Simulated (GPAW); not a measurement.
Runs of GPAW 26.7.0 on Zn. The structure is hexagonal, space group P6_3/mmc (No. 194). Conventional cell: a = 2.670 Å, b = 2.670 Å, c = 4.966 Å, α = 90.00°, β = 90.00°, γ = 120.00°. Zn (site symmetry -6m2) has 12 Zn at 2.67 to 2.92 Å as nearest neighbours. 

```csv
task,level,potentials or basis,cell,k mesh,smearing,band path,band points,optimizer,fmax,max steps,gap on the mesh (eV),pressure (GPa),V0 of scaled cells (Å³/atom),relaxed volume (Å³/atom),B0 (GPa)
equation of state,PBE,"GPAW PAW data sets (gpaw-data 1.2.1), pw",as given,11 × 11 × 6,fermi-dirac 0.05 eV,-,-,-,-,-,-,-,(a),-,75
band structure,PBEint,"PAW data sets generated in the run's folder for this functional, pw",as given,8 × 8 × 4,fermi-dirac 0.05 eV,"GMKGALHA,LM,KH",60,-,-,-,-,(b),-,-,-
relaxation of cell and atoms,PBEsol+D3(BJ)+ATM,"PAW data sets generated in the run's folder for this functional, pw",relaxed,10 × 10 × 5,fermi-dirac 0.05 eV,-,-,BFGS,0.02 eV/Å,60,none,0.1,-,13.64,-
phonons,RPBE+D3,"the program's PAW data sets (release 1.2.1) made for this functional, pw",relaxed,11 × 11 × 6,fermi-dirac 0.05 eV,"GMKGALHA,LM,KH",-,-,-,-,none,0.0,-,-,-
single point,RPBE,"the program's PAW data sets (release 1.2.1) made for this functional, pw",as given,11 × 11 × 6,gaussian 0.05 eV,-,-,-,-,-,none,2.4,-,-,-
relaxation of cell and atoms,revPBE,"the program's PAW data sets (release 1.2.1) made for this functional, pw",relaxed,8 × 8 × 4,fermi-dirac 0.05 eV,-,-,FIRE,0.02 eV/Å,60,none,-0.2,-,15.31,-
equation of state,PBE,"PAW data sets generated in the run's folder for this functional, pw",as given,8 × 8 × 4,fermi-dirac 0.05 eV,-,-,-,-,-,-,-,15.16,-,75
relaxation of cell and atoms,revPBE+D3(BJ),"the program's PAW data sets (release 1.2.1) made for this functional, pw",relaxed,8 × 8 × 4,fermi-dirac 0.05 eV,-,-,BFGS,0.02 eV/Å,100,none,-0.2,-,13.71,-
```

Alike in all rows: no spin polarisation; cutoff (eV) 600.

Task: Estimate the missing entries.

Result: (a) 15.14; (b) -4.2.

Caveats: the real-space grid changes only in steps as the cell moves (some runs); pairwise dispersion overbinds metals, which lowers pressure and volume (some runs); the cell was scaled at fixed shape and fractional positions, which overstates the stiffness of a crystal with free parameters, most of all of layers and chains (some runs); phonon bands are interpolated from a small supercell (some runs); the volume moved by -11 % from the deposited cell, more than functionals usually miss (some runs).

A k mesh can miss the band edges.

A gap of «none» marks a metal or a gap under the smearing width.

Not every run made on this cell is shown here.

Cost: 8 timed runs behind this took 25 s to 16 min of wall time each (median 1.9 min), on one thread of Arm Neoverse V1 or Arm Neoverse V2. Of these: PBEint band structure (2 atoms), 25 s; RPBE single point (2 atoms), 33 s; revPBE+D3(BJ) cell relaxation (2 atoms), 2.1 min; PBE equation of state (2 runs, 2 atoms), 93 s to 3.5 min each; revPBE cell relaxation (2 atoms), 3.5 min; RPBE+D3 phonon run, 16 min. Each time covers all that its run computed. The hosts were shared with other jobs.
